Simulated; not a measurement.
A 12-atom cell of B (R-3m) from a materials database: a single-point calculation (PBE0). The cell was relaxed beforehand with r2SCAN.

input.yaml:
```yaml
crystal:
  lattice:
    - [2.4494057263, 1.4141650555, 4.1712016533]
    - [-2.4494057263, 1.4141650555, 4.1712016533]
    - [0.0, -2.8283301109, 4.1712016533]
  atoms:
    - { symbol: B, position: [0.0098644462, 0.6544314414, 0.0098644462] }
    - { symbol: B, position: [0.0098644462, 0.0098644462, 0.6544314414] }
    - { symbol: B, position: [0.6544314414, 0.0098644462, 0.0098644462] }
    - { symbol: B, position: [0.3455685586, 0.9901355538, 0.9901355538] }
    - { symbol: B, position: [0.9901355538, 0.3455685586, 0.9901355538] }
    - { symbol: B, position: [0.9901355538, 0.9901355538, 0.3455685586] }
    - { symbol: B, position: [0.2204984653, 0.6317585049, 0.2204984653] }
    - { symbol: B, position: [0.2204984653, 0.2204984653, 0.6317585049] }
    - { symbol: B, position: [0.6317585049, 0.2204984653, 0.2204984653] }
    - { symbol: B, position: [0.3682414951, 0.7795015347, 0.7795015347] }
    - { symbol: B, position: [0.7795015347, 0.3682414951, 0.7795015347] }
    - { symbol: B, position: [0.7795015347, 0.7795015347, 0.3682414951] }
kpoints:
  mp_grid: { grid: [4, 4, 4] }
  band_path:
    path:
      - [0.0, 0.0, 0.0]
      - [0.5, 0.5, 0.5]
      - [0.7567054954, 0.2432945046, 0.5]
      - [0.5, -0.2432945046, 0.2432945046]
      - [0.5, 0.0, 0.0]
      - [0.3716472523, -0.3716472523, 0.0]
      - [0.6283527477, 0.0, 0.3716472523]
      - [0.5, 0.0, 0.5]
      - [0.260417, -0.317708, -0.317708]
      - [0.1, 0.1, 0.1]
    npoints: 1
hamiltonian:
  xc: pbe0
scf:
  occupations: { method: fixed }
  n_extra_bands: 7
output:
  forces: true
  stress: true
  eigenvalues: true
  write_density: true
  write_potential: true
  elf: true
  volumetric_format: npy
```

Problem. What wall time did it need on 1 × NVIDIA H100 80GB HBM3 with 2 threads of AMD EPYC 7R13 Processor (Zen 3) (shared host), load about 4.8 per core, and what peak of host memory did it reach?

Solution. About 23 s, with a peak of 1.5 GiB.

Output, abridged:
```
Functional definition: PBE0
Crystal: 12 atoms, lattice volume = 86.691 Å³
Basis set: ecut = 420 eV, 1693 PW (Γ)
Bands: 25, of which v1, the nominal top of the filled ones, is band 18 counted from 1 (17 counted from 0)
Symmetry: 12 space group operations
Space group: R-3m (ITA 166)
k-points: 13 of 64
[warm-up without exact exchange]
SCF iter   1: HF=-1870.947297 eV  Δρ=6.66e-3  dr2=3.54e-2
SCF iter   2: HF=-1870.938745 eV  Δρ=2.91e-3  dr2=4.33e-3
SCF iter   3: HF=-1870.939026 eV  Δρ=7.25e-4  dr2=5.92e-4
SCF iter   4: HF=-1870.938985 eV  Δρ=2.91e-4  dr2=4.50e-5
SCF 1 stopped early in 4 iterations: F = -1870.938986 eV  dr2 = 4.50e-5
[exact exchange on]
Exchange kernel: α = 0.2500, full range, Wigner–Seitz truncation, v(0) = 10863.3505 eV·Å³, q-mesh 4×4×4
SCF iter   1: HF=-1872.895466 eV  Δρ=5.06e-3  dr2=1.59e-2
preconditioner: auto → none  [insulator: Δε(μ)=2.710 eV  ℏωp=23.9 eV]
SCF iter   2: HF=-1872.888910 eV  Δρ=2.21e-3  dr2=3.47e-3
SCF iter   3: HF=-1872.900038 eV  Δρ=1.05e-3  dr2=8.92e-4
SCF iter   4: HF=-1872.899693 eV  Δρ=1.36e-4  dr2=5.24e-5
SCF iter   5: HF=-1872.899972 eV  Δρ=1.40e-4  dr2=2.07e-5
SCF iter   6: HF=-1872.899965 eV  Δρ=1.12e-5  dr2=1.87e-6
SCF 2 stopped early in 6 iterations: F = -1872.899964 eV  dr2 = 1.87e-6
hybrid outer 1: dexx = +1.398e-2 eV, tail = 1.72e-5 eV
SCF iter   1: HF=-1872.899934 eV  Δρ=1.66e-5  dr2=1.51e-7
SCF iter   2: HF=-1872.899934 eV  Δρ=7.62e-6  dr2=3.77e-8
SCF iter   3: HF=-1872.899934 eV  Δρ=3.37e-6  dr2=3.45e-9
SCF 3 converged in 3 iterations: F = -1872.899934 eV  dr2 = 3.45e-9
hybrid outer 2: dexx = +2.958e-7 eV, tail = 1.23e-8 eV, Δε = 1.03e-3 eV, ΔF = 2.58e-3 eV/Å
Free energy (F): -1872.899934 eV
Fermi energy:    8.392794 eV
--- Forces (eV/Å), atoms counted from 1 ---
  atom   1  B     -0.01482      0.00856      0.06373
  atom   2  B       0.00000    -0.01711      0.06373
  atom   3  B       0.01482      0.00856      0.06373
  atom   4  B     -0.01482    -0.00856    -0.06373
  atom   5  B       0.01482    -0.00856    -0.06373
  atom   6  B       0.00000      0.01711    -0.06373
  atom   7  B     -0.01226      0.00708    -0.01726
  atom   8  B       0.00000    -0.01415    -0.01726
  atom   9  B       0.01226      0.00708    -0.01726
  atom  10  B     -0.01226    -0.00708      0.01726
  atom  11  B       0.01226    -0.00708      0.01726
  atom  12  B       0.00000      0.01415      0.01726
--- Stress (GPa, compression-positive) ---
       -2.629979       0.000000       0.000000
        0.000000      -2.629979       0.000000
        0.000000       0.000000      -1.611804
  P = ⅓ Tr σ = -2.2906 GPa (-22.906 kbar)
--- Band table (eV; the first three rows and the last of 13) ---
  k-point 0: bands = […, 3.4755, 3.4755, 6.8756, 7.2332, 7.2332, 7.9851, 11.1631, 14.7549, 14.7549, 14.8247, …]
  k-point 1: bands = […, 4.2364, 4.9277, 5.6820, 5.9999, 6.5668, 7.4562, 11.8415, 13.2470, 13.9688, 15.1448, …]
  k-point 2: bands = […, 3.5473, 4.7985, 5.4957, 6.1364, 6.5178, 7.5045, 11.7146, 13.2702, 13.6597, 14.8802, …]
  k-point 12: bands = […, 4.3710, 4.3710, 5.1211, 6.3559, 6.3559, 8.3928, 12.5556, 12.6916, 12.6916, 15.1995, …]
```

The rows of the band table are 0: (0, 0, 0) = Γ, 1: (0, 0, 1/4), 2: (0, 0, -1/2) = L, 12: (-1/2, -1/2, -1/2) = T.

Levels at the listed points, from bands.tsv (eV from the Fermi energy, bands near the gap, counted from 0):
```tsv
# k_distance	band_13	band_14	band_15	band_16	band_17	band_18	band_19	band_20	band_21
# fermi_ev = 8.392794
# [0, 0, 0] at k_distance = 0.000000
# [0.5, 0.5, 0.5] at k_distance = 0.753162
# [0.7567054954, 0.2432945046, 0.5] at k_distance = 1.411660
# [0.5, -0.2432945046, 0.2432945046] at k_distance = 2.018312
# [0.5, 0, 0] at k_distance = 2.642408
# [0.3716472523, -0.3716472523, 0] at k_distance = 3.187834
# [0.6283527477, 0, 0.3716472523] at k_distance = 3.718014
# [0.5, 0, 0.5] at k_distance = 4.047263
# [0.260417, -0.317708, -0.317708] at k_distance = 5.107482
# [0.1, 0.1, 0.1] at k_distance = 6.028332
# levels_relative_to = fermi_ev
0.000	-4.917	-1.517	-1.160	-1.160	-0.408	2.770	6.362	6.362	6.432
0.753	-4.022	-3.272	-2.037	-2.037	0.000	4.163	4.299	4.299	6.807
1.412	-3.406	-2.824	-2.552	-2.228	-2.118	3.173	4.213	4.692	5.432
2.018	-3.406	-2.824	-2.552	-2.228	-2.118	3.173	4.213	4.692	5.432
2.642	-3.594	-2.897	-2.256	-1.875	-0.888	3.322	4.877	5.267	6.487
3.188	-3.474	-3.065	-2.843	-2.243	-2.054	3.334	3.694	4.779	5.406
3.718	-3.474	-3.065	-2.843	-2.243	-2.054	3.334	3.694	4.779	5.406
4.047	-3.551	-3.219	-3.004	-2.374	-2.235	2.827	4.148	4.455	5.048
5.107	-3.359	-3.251	-2.839	-2.025	-1.837	2.814	4.776	4.815	5.746
6.028	-4.635	-1.631	-1.416	-1.416	-0.373	2.804	6.234	6.234	6.496
```
In order the rows are Γ, T, H₂, H₀, L, S₀, S₂, F, (0.260, -0.318, -0.318), Γ–T (0.20).

Planar averages along the third cell vector, from rho_z.tsv and v_z.tsv (valence density with its augmentation; electrostatic potential energy of an electron, of which only differences have a meaning):
```
z (Å)  ρ (e/Å³)  v_es (eV)
 0.00     0.513      -3.35
 0.28     0.515      -2.11
 0.42     0.512      -0.97
 0.70     0.483       1.00
 0.84     0.463       1.38
 1.12     0.431       0.77
 1.26     0.421       0.33
 1.54     0.392       0.39
 1.68     0.371       1.08
 1.96     0.332       3.19
 2.10     0.319       4.31
 2.38     0.304       6.30
 2.52     0.301       6.65
 2.80     0.309       5.41
 2.94     0.319       4.31
 3.22     0.349       2.08
 3.36     0.371       1.08
 3.64     0.409       0.15
 3.78     0.421       0.33
 4.06     0.444       1.23
 4.20     0.463       1.38
 4.48     0.501       0.16
 4.62     0.512      -0.97
 4.90     0.514      -3.00
```

With PBE0 the valence top lies at T and the conduction bottom at Γ, 2.77 eV higher; the smallest vertical gap, at Γ–T (0.20 of the way from Γ), is 3.18 eV. Edges are sought over the mesh and the listed points. The mean pressure at these positions is -2.3 GPa, compression counted positive. (The program warns that its thresholds are loose for a hybrid's stress.) The largest force is 0.07 eV/Å.

No spin polarisation and no zero-point or thermal motion.

The meshes of the hybrids are coarse, so their gaps aren't converged to the digits shown.
